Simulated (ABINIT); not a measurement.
Crystal: MgSe.

```xyz
2
Lattice="0.0000 2.7255 2.7255 2.7255 0.0000 2.7255 2.7255 2.7255 0.0000" Properties=species:S:1:pos:R:3 pbc="T T T"
Se    2.7255    2.7255    2.7255
Mg    0.0000    0.0000    0.0000
```

* Program: ABINIT 10.8.3 (patched build)
* Task: single point
* Functional: PBE
* Potentials or basis: JTH PAW PBE v2.0
* Cutoff: 517 eV
* k mesh: 8 × 8 × 8
* Occupations: fermi-dirac, width 0.05 eV
* Spin: no spin polarisation

On this cell: pressure 1.9 GPa; largest force zero by symmetry; band gap on the k mesh 1.80 eV, indirect (least direct gap 2.61 eV).

The same run follows on a disturbed copy (atoms moved at random, drawn with an rms of 0.05 Å):

```xyz
2
Lattice="0.0000 2.7255 2.7255 2.7255 0.0000 2.7255 2.7255 2.7255 0.0000" Properties=species:S:1:pos:R:3 pbc="T T T"
Se    2.7313    2.6832    2.7022
Mg   -0.0481   -0.0144   -0.0162
```

**Question.** What does the disturbed cell give?

**Answer.** The energy moves by +2.5 meV/atom; pressure 2.0 GPa; largest force 0.154 eV/Å; band gap on the k mesh 1.80 eV, indirect (least direct gap 2.60 eV).

Forces on the atoms (eV/Å):
```
Se  -0.136  0.069  0.018
Mg   0.136 -0.069 -0.018
```

Stress tensor (GPa, compression positive):
```
 2.17  0.03  0.01
 0.03  1.96 -0.01
 0.01 -0.01  1.89
```

A k mesh can miss the band edges.

Of two timed runs behind this (PBE single point; inputs of 2 atoms), the shorter took 14 s of wall time and the longer 98 s, on one thread of Arm Neoverse V1. Launch command: `abinit run.abi > log 2>&1`. The hosts were shared with other jobs.
